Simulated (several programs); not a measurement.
**BaO2 (I4/mmm) from semi-empirical methods to plane-wave DFT**

Measured values to be reproduced:
- volume: 16.62 Å³ an atom (from the lattice constants; tetragonal a; 298.15 K; a printed reference work on crystal structures of tetragonal calcium carbide type compounds)

BaO2 (I4/mmm) from a database structure, relaxed with r2SCAN in the unnamed code, was computed with several methods. The symmetry is I4/mmm (No. 139, tetragonal); conventional cell a = 3.810 Å, c = 6.856 Å, 16.59 Å³ an atom. Around Ba lie 10 O at 2.69–2.79 Å; around O lie 1 O at 1.48 Å and 5 Ba at 2.69–2.79 Å. The values are computed, spin-unpolarised.

```yaml
crystal:
  lattice:
    - [-1.90521, 1.90521, 3.42808]
    - [1.90521, -1.90521, 3.42808]
    - [1.90521, 1.90521, -3.42808]
  atoms:
    - { symbol: Ba, position: [0.00000, 0.00000, 0.00000] }
    - { symbol: O, position: [0.39205, 0.39205, 0.00000] }
    - { symbol: O, position: [0.60795, 0.60795, 0.00000] }
```

Gaps and times are for a single point on this cell; volume and bulk modulus come from each method's own relaxation or energy curve at fixed shape, which is too stiff where a cell has free coordinates or axes. Times are rough, from shared hosts (Arm Neoverse N1; Arm Neoverse V1), and each method has its own mesh and cell size. A dagger marks a closed or tiny gap in a crystal that DFT finds insulating: a failure of the method or a wrong SCF state. A double dagger marks a value from a curve with shape and coordinates held. PM6 (MOPAC), PM7 (MOPAC), GFN2-xTB (tblite) treat a cluster of cells at its zone centre, which samples few k points: where these miss a band edge, the gap comes out too large for that reason alone. Gaps from k meshes are read at a limited set of points (mesh, symmetry points, PBE's band edges), so each method's own least gap may be somewhat smaller. xTB and the PM methods were fitted mostly to molecules, and can miss a solid's gap by electronvolts. Minimal bases can be far off for gaps. Times of the plane-wave ladder aren't listed, since it ran on unlike processors and cards. GLLB-SC's gap includes the derivative discontinuity. G0W0 is at finite bands, cutoff and mesh. d marks a direct gap, i an indirect one (no mark: not told apart), a dash a value that wasn't computed or didn't pass its checks.

| method | kind | gap (eV) | own volume (Å³/atom) | bulk modulus (GPa) | atoms computed | processor time |
| --- | --- | --- | --- | --- | --- | --- |
| PBEsol | semilocal | – | 16.03 | – | 3 | – |
| light PBE (260 eV and a coarse mesh) | light plane-wave | 2.18 d | – | – | 3 | 1 s |
| PM7 (MOPAC) | semi-empirical | 0.00† | – | – | cluster | – |
| PBE | semilocal | 2.27 d | 16.98 | 79‡ | 3 | – |
| LDA | semilocal | 2.06 d | 15.43 | – | 3 | – |
| PBE/SZV (CP2K) | small basis | 2.67 i | – | – | 3 | – |
| r2SCAN | semilocal | 2.69 d | 16.59 | 88‡ | 3 | – |
| GFN2-xTB (tblite) | tight binding | 0.00† | – | – | cluster | – |
| GLLB-SC (GPAW) | model potential | 5.39 | – | – | 3 | – |
| PBE/DZVP (CP2K) | small basis | 2.32 d | 17.56‡ | 76‡ | 3 | – |
| PBE+SOC | semilocal | 2.26 d | – | – | 3 | – |
| PM6 (MOPAC) | semi-empirical | 3.22 | – | – | cluster | – |
| HSE06 | hybrid | 3.82 d | 16.55 | – | 3 | – |
| PBE0 | hybrid | 4.57 d | – | – | 3 | – |
| DDH-PBE0 | hybrid | 4.86 d | – | – | 3 | – |
| r2SCANh | hybrid | 3.55 d | – | – | 3 | – |
| r2SCAN0 | hybrid | 4.85 d | – | – | 3 | – |
| G0W0@PBE (120 eV screening cutoff) | many-body | 3.79 | – | – | 3 | – |
| HSE06+SOC | hybrid | 3.80 d | – | – | 3 | – |

Against HSE06 (3.82 eV) and with closed or daggered gaps left aside, the nearest gap at the points sampled is that of HSE06+SOC (-0.02 eV) and the farthest that of LDA (-1.76 eV). HSE06 is only a yardstick of convenience, and nearness to it can be luck.

Volumes against r2SCAN's: PBEsol -3.4 %, PBE +2.3 %, LDA -7.0 %, HSE06 -0.2 %.

Runs without a result: GFN1-xTB (tblite) (single point), PBE/single zeta (GPAW) (single point).

Comparison with experiment:
- Volume, measured 16.62 Å³ an atom: PBEsol -3.6 %, PBE +2.1 %, LDA -7.2 %, r2SCAN -0.2 %, HSE06 -0.4 %.
The calculations are for a static lattice; samples hold vibrations, temperature and, in optical gaps, excitons. A measured value is shown where most reports agree with it, and only for the quantities listed.

Only the rows marked +SOC include spin-orbit coupling.
